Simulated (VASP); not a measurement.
# SbAs in VASP: the effect of screening

The system is SbAs.

```xyz
2
Lattice="2.0327 1.1736 3.7166 -2.0327 1.1736 3.7166 0.0000 -2.3472 3.7166" Properties=species:S:1:pos:R:3 pbc="T T T"
Sb    0.0000    0.0000    8.5954
As    0.0000    0.0000    2.5544
```

The cell is a database's computed one.

Alike in all runs:

```yaml
Program: VASP 6.6.1
Task: single point
Functional: HSE(alpha, omega)
Potentials_or_basis: VASP PAW PBE potentials, release 64 (Sb, As)
Cutoff: 520 eV
k_mesh: 4 × 4 × 4
Occupations: fermi-dirac, width 0.05 eV
Spin: no spin polarisation
Screening_parameter: 0.6
Grid_for_exact_exchange_PRECFOCK: Fast
Further_INCAR_settings: ALGO = Normal; EDIFF = 1e-06
```

Problem. One run gave: gap on the mesh 0.18 eV; pressure -1.4 GPa; largest force 0.32 eV/Å. Which screening did it use?
A. 0.15
B. 0.6
C. 0.3
D. 0.2
E. 0.4

Solution. E.

```tsv
screening	gap on the mesh (eV)	pressure (GPa)	largest force (eV/Å)
0.1	0.48	-2.4	0.46
0.15	0.33	-2.2	0.45
0.2	0.25	-2.1	0.42
0.3	0.19	-1.8	0.37
0.4	0.18	-1.4	0.32
0.6	0.20	-0.8	0.24
```

Caveats: all runs use coarse meshes; the PAW data sets were made with another functional, which shifts forces and pressure a little; spin-orbit coupling is left out, which moves the levels of the heavy elements.

A k mesh can miss the band edges.

Timing: 6 timed runs behind this (HSE(alpha single point; inputs of 2 atoms) took 2.3 to 3 min of wall time each (median 2.5 min), on one MPI rank of Intel Xeon Platinum 8488C (Sapphire Rapids). Launch command: `mpirun -np 1 vasp_std > vasp.out`. The hosts were shared with other jobs.
